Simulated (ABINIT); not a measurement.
**Sn2Ir in ABINIT: convergence with cutoff**

Crystal: Sn2Ir.

```
Ir Sn
1.0
     0.00000    3.16900    3.16900
     3.16900    0.00000    3.16900
     3.16900    3.16900    0.00000
Ir Sn
1 2
Direct
  0.98567 0.01274 0.99549
  0.75928 0.74769 0.73620
  0.24717 0.25754 0.24594
```

The cell isn't the ideal one: atoms moved at random, drawn with an rms of 0.05 Å.

| Property | Result |
| --- | --- |
| Program | ABINIT 10.8.3 (patched build) |
| Task | single point |
| Functional | PBEsol |
| Potentials or basis | JTH PAW PBE v2.0 |
| Cutoff | 245 eV |
| k mesh | 5 × 5 × 5 |
| Occupations | fermi-dirac, width 0.1 eV |
| Spin | no spin polarisation |

These are the settings of the first run; the series varies cutoff, with any setting tied to it.

Hardware: 1 thread of Arm Neoverse V1 (shared host).

| cutoff | energy less the tightest run, at zero smearing (meV/atom) | largest force (eV/Å) | SCF cycles | CPU time (s) | peak memory (GiB) |
| --- | --- | --- | --- | --- | --- |
| 9 Ha | 2922.03 | 0.539 | 12 | 50 | 0.16 |
| 11 Ha | 388.46 | 0.578 | 15 | 79 | 0.17 |
| 13 Ha | 68.16 | 0.578 | 15 | 100 | 0.18 |
| 15.5 Ha | 53.68 | 0.578 | 15 | 120 | 0.2 |
| 18.5 Ha | 28.44 | 0.578 | 15 | 170 | 0.22 |
| 22 Ha | 21.16 | 0.578 | 15 | 190 | 0.24 |
| 25.5 Ha | 14.56 | 0.578 | 14 | 220 | 0.26 |
| 29.5 Ha | 2.46 | 0.578 | 15 | 330 | 0.3 |
| 35 Ha | 0.00 | 0.578 | 16 | 400 | 0.34 |

Against the tightest run, the largest force stays within 0.005 eV/Å from 11 Ha on. Not settled before the last step: the energy (to 1 meV/atom). The tightest run that finished is the yardstick and may itself not be fully converged.

Caveat, for the tightest run too: the PAW data sets were made with another functional, which shifts forces and pressure a little. Spin-orbit coupling is left out, which matters for the levels of Ir.
